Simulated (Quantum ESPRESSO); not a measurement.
The system is Ti2Ag, a slab with vacuum.

```
CELL_PARAMETERS angstrom
2.94533 0.00000 0.00000
0.00000 2.94533 0.00000
0.00000 0.00000 24.79599
ATOMIC_POSITIONS crystal
Ti 0.50000 0.50000 0.30247
Ti 0.00000 0.00000 0.37732
Ag 0.50000 0.50000 0.45911
Ti 0.00000 0.00000 0.54089
Ti 0.50000 0.50000 0.61575
Ag 0.00000 0.00000 0.69753
```

A sound run:

```yaml
Program: Quantum ESPRESSO 7.5
Task: work function
Functional: PBE
Potentials_or_basis: PseudoDojo 0.4.1 SR PBE standard
Cutoff: 1143 eV
Density_cutoff: 4572 eV
k_mesh: 9 × 9 × 1
Occupations: fermi-dirac, width 0.05 eV
Spin: no spin polarisation
```

It gives largest force 0.497 eV/Å; band gap on the k mesh none (metal or under the smearing width).

Question: What do these careless settings give instead: cutoff 463 eV in place of 1143 eV; density cutoff 1850 eV in place of 4572 eV?

Answer: Largest force 0.382 eV/Å; band gap on the k mesh none (metal or under the smearing width). The run converged, but these numbers show the error of the settings and aren't properties of the slab.

Of two timed runs behind this, the shorter needed 3.6 min of wall time and the longer 18 min, on 2 MPI ranks of Arm Neoverse V1. The hosts were shared, so the times are rough.
